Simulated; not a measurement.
A plane-wave DFT run (scalar-relativistic PAW potentials unless the input names others): input and command.

```yaml
crystal:
  lattice:
    - [4.5824672303, 0.0, 0.0]
    - [0.0, 4.5824672303, 0.0]
    - [0.0, 0.0, 4.5824672303]
  atoms:
    - { symbol: "Y", position: [0.0, 0.0, 0.0] }
    - { symbol: In, position: [0.0, 0.5, 0.5] }
    - { symbol: In, position: [0.5, 0.0, 0.5] }
    - { symbol: In, position: [0.5, 0.5, 0.0] }
basis:
  ecutwfc: 420
  ecutrho_ratio: 0
kpoints:
  mp_grid: { grid: [10, 10, 10] }
hamiltonian:
  xc: pbe
  dispersion: d3bj
scf:
  occupations: { method: gaussian, width: 0.1 }
  max_iter: 60
output:
  forces: true
  eigenvalues: true
  stress: true
```

```bash
dft run input.yaml --threads 1 --pin off --max-ram 2560MiB --backend cpu --events-out ev --progress --plain --runs-dir out
```

Task: What will the program do with this input?

Result: The program refuses it, because of a density cutoff too low for products of the waves, which reach up to 4 times the waves' cutoff (basis.ecutrho_ratio: not typed → 0). Without that key it is accepted.

Abridged log:
```
Error: invalid value for `basis.ecutrho_ratio`: must be in [1, 1024]; got 0
```